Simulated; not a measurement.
The system is Fe2B.

```xyz
6
Lattice="-2.5495 2.5495 2.1200 2.5495 -2.5495 2.1200 2.5495 2.5495 -2.1200" Properties=species:S:1:pos:R:3 pbc="T T T"
Fe    1.6980    0.8515    2.1200
Fe   -0.8515    1.6980    2.1200
Fe    0.8515    1.6980    0.0000
Fe    3.4010    0.8515    0.0000
B     0.0000    0.0000    1.0600
B     0.0000    0.0000    3.1800
```

```yaml
Program: an electronic-structure code
Task: relaxation of cell and atoms
Functional: PBEsol
Potentials_or_basis: built-in PAW
Cutoff: "420 eV (not typed: the program's choice for these potentials)"
k_mesh: 8 × 8 × 8
Occupations: fermi-dirac, width 0.05 eV
Spin: collinear spin, ferromagnetic start
Starting_moments: "[3.0, 3.0, 3.0, 3.0, 0.0, 0.0] μB"
```

At the start: volume 9.19 Å³/atom.

How do energy, volume and symmetry change on relaxing?

It ends after 8 steps and the volume is 8.60 Å³/atom (-6.4 %); space group I4/mcm (No. 140, to 0.05 Å); moment 6.49 μB per cell.

Step by step:
| step | energy change (eV) | largest force (eV/Å) | volume (Å³) |
| --- | --- | --- | --- |
| 1 | 0.0000 | 0.0168 | 55.12 |
| 2 | -0.1258 | 0.0203 | 53.32 |
| 3 | -0.1667 | 0.0203 | 51.56 |
| 4 | -0.1670 | 0.0092 | 51.63 |
| 5 | -0.1670 | 0.0013 | 51.62 |
| 6 | -0.1644 | 0.0011 | 51.62 |
| 7 | -0.1644 | 0.0002 | 51.61 |
| 8 | -0.1644 | 0.0002 | 51.61 |

Final structure:
```
CELL_PARAMETERS angstrom
-2.49211 2.49211 2.07747
2.49211 -2.49211 2.07747
2.49211 2.49211 -2.07747
ATOMIC_POSITIONS crystal
Fe 0.66535 0.83465 0.50000
Fe 0.83465 0.33465 0.16931
Fe 0.33465 0.16535 0.50000
Fe 0.16535 0.66535 0.83069
B 0.25000 0.25000 0.00000
B 0.75000 0.75000 0.00000
```

Caveat: the plane-wave basis is chosen anew once the cell has moved, so the energies of steps on either side of that aren't comparable; the PAW data sets come from PBE, with cores solved anew for the run's functional, which leaves a small shift of forces and pressure.

A run of the PBEsol cell relaxation behind this (6 atoms in its input) took 2.1 min on one thread of Intel Xeon at 2.3 GHz, with a peak memory of 0.58 GiB. Command: `dft run input.yaml --threads 1 --pin off --max-ram 3584MiB --backend cpu --events-out ev --progress --plain --runs-dir out`. The host was shared with other jobs. The program was a development build.
